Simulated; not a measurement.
Crystal: Al2O3.

```
Al O
1.0
     2.39880    1.38495    4.46271
    -2.39880    1.38495    4.46271
     0.00000   -2.76990    4.46271
Al O
4 6
Direct
  0.69320 0.69320 0.69320
  0.30680 0.30680 0.30680
  0.50000 0.50000 0.50000
  0.00000 0.00000 0.00000
  0.10797 0.39604 0.72036
  0.27964 0.89203 0.60396
  0.60396 0.27964 0.89203
  0.39604 0.72036 0.10797
  0.72036 0.10797 0.39604
  0.89203 0.60396 0.27964
```

Measurements of this composition are mostly on another form, of space group No. 167.

* Program: an electronic-structure code
* Task: relaxation of cell and atoms
* Functional: revPBE
* Dispersion: D4
* Potentials or basis: built-in PAW
* Cutoff: 420 eV (not typed: the program's choice for these potentials)
* k mesh: 5 × 5 × 5
* Occupations: fermi-dirac, width 0.05 eV
* Spin: no spin polarisation

At the start: volume 8.90 Å³/atom.

Task: How do energy, volume and symmetry change on relaxing?

Result: It ends after 7 steps and the volume is 8.93 Å³/atom (+0.4 %); space group R-3 (No. 148, to 0.05 Å).

The path:
| step | energy change (eV) | largest force (eV/Å) | volume (Å³) |
| --- | --- | --- | --- |
| 1 | 0.0000 | 0.3364 | 88.96 |
| 2 | -0.0136 | 0.1689 | 89.00 |
| 3 | -0.0166 | 0.1426 | 89.27 |
| 4 | -0.0191 | 0.0435 | 89.10 |
| 5 | -0.0187 | 0.0047 | 89.30 |
| 6 | -0.0188 | 0.0004 | 89.28 |
| 7 | -0.0205 | 0.0004 | 89.28 |

Final structure:
```yaml
crystal:
  lattice:
    - [2.40504, 1.38855, 4.45556]
    - [-2.40504, 1.38855, 4.45556]
    - [0.00000, -2.77711, 4.45556]
  atoms:
    - { symbol: Al, position: [0.69448, 0.69448, 0.69448] }
    - { symbol: Al, position: [0.30552, 0.30552, 0.30552] }
    - { symbol: Al, position: [0.50000, 0.50000, 0.50000] }
    - { symbol: Al, position: [0.00000, 0.00000, 0.00000] }
    - { symbol: O, position: [0.10775, 0.39636, 0.72345] }
    - { symbol: O, position: [0.27655, 0.89225, 0.60364] }
    - { symbol: O, position: [0.60364, 0.27655, 0.89225] }
    - { symbol: O, position: [0.39636, 0.72345, 0.10775] }
    - { symbol: O, position: [0.72345, 0.10775, 0.39636] }
    - { symbol: O, position: [0.89225, 0.60364, 0.27655] }
```

Caveat: the plane-wave basis is chosen anew once the cell has moved, so the energies of steps on either side of that aren't comparable; the pressure holds a Pulay correction of +0.8 GPa for the finite cutoff; the PAW data sets come from PBE, with cores solved anew for the run's functional, which leaves a small shift of forces and pressure.

Run time: a run of the revPBE+D4 cell relaxation behind this (10 atoms in its input) took 16 s of wall time on 4 threads of AMD EPYC 7R43 (Zen 3), with a peak memory of 0.43 GiB. The command was `dft run input.yaml --threads 4 --pin off --max-ram 11264MiB --backend cpu --events-out ev --progress --plain --runs-dir out`. The host was shared, so the time is rough. The program was a development build.
